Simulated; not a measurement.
## SnSb: the change of pressure with volume per atom

Results calculated with an electronic-structure code, not measured. Periodic Kohn-Sham DFT of a crystal at fixed atoms; pressure and stress are positive in compression; the energy is the free energy less that of spherical unpolarised free atoms; site moments are those in the method's own spheres, positive along +z.

Cell of the first row (space group Fm-3m, No. 225):
```
SnSb
1.0
      0.0000     3.0024     3.0024
      3.0024     0.0000     3.0024
      3.0024     3.0024     0.0000
Sn Sb
1 1
Direct
  0.00000 0.00000 0.00000
  0.50000 0.50000 0.50000
```

Settings of every row: method frozen-core PAW; functional LDA; relativity scalar; k mesh 9x9x9; filling fermi-dirac; smearing width 0.03 eV; wave cutoff 420 eV; paw set soft_2.

Atom start moment: 0 on all atoms.

Limits: PAW files made with PBE; no spin-orbit coupling on heavy atoms.

| row | volume per atom (Å³) | pressure (GPa) |
| --- | --- | --- |
| 1 | 27.066 | 1.064 |
| 2 | 27.642 | -0.229 |
| 3 | 28.217 | -1.41 |
| 4 | 28.505 | -1.959 |
| 5 | 28.793 | -2.478 |
| 6 | 29.081 | -2.967 |
| 7 | 29.369 | ? |
| 8 | 29.945 | -4.268 |
| 9 | 30.521 | -5.008 |

Question: what pressure should row 7 give?

Worked fit of pressure. Take u = (V_r/V)^(2/3) − 1 with V_r = 28.649 Å³ an atom, which is twice the finite (Eulerian) strain; such expansions in the strain, on which the Birch-Murnaghan equation of state is built, carry the rest volume and the bulk modulus. The shown rows have u = 0.03862, 0.02414, 0.01018, 0.00337, -0.00334, -0.00993, -0.02907, -0.04132. Least squares give pressure = −2.2203 + 77.371 × u + 219.38 × u² − 515 × u³ GPa; a parabola predicts inner rows, each left out in turn, worse (root mean square 0.0083 against 0.0039 GPa). The rows lie off it by -0.001, 0.003, 0.000, -0.002, -0.002, -0.001, 0.003, -0.002, a smooth pattern that one more power would take up: the form is only approximate. The pressure vanishes at u = 0.0268, or V = 27.54 Å³ an atom, and there the bulk modulus at fixed shape and fractions is B = −V dP/dV = (2/3)(1 + u) dP/du = 60.2 GPa. The withheld row has u = -0.01641, so the fit gives −2.2203 + 77.371 × (-0.01641) + 219.38 × (-0.01641)² − 515 × (-0.01641)³ = -3.429 GPa.

The calculation gave -3.428 GPa. The fit lies 0.001 GPa (0.016 % of the column's range) below it, one unit of the last digit.

Time and hardware: 9 timed runs behind this (inputs of 2 atoms) needed 3.9 to 5.3 s of wall time each (median 4.2 s), on one thread of Arm Neoverse V2. Launch command of the longest: `dft run input.yaml --threads 1 --pin off --max-ram 3072MiB --backend cpu --events-out ev --progress --plain --runs-dir out`. The hosts were shared, and the program was a development build.
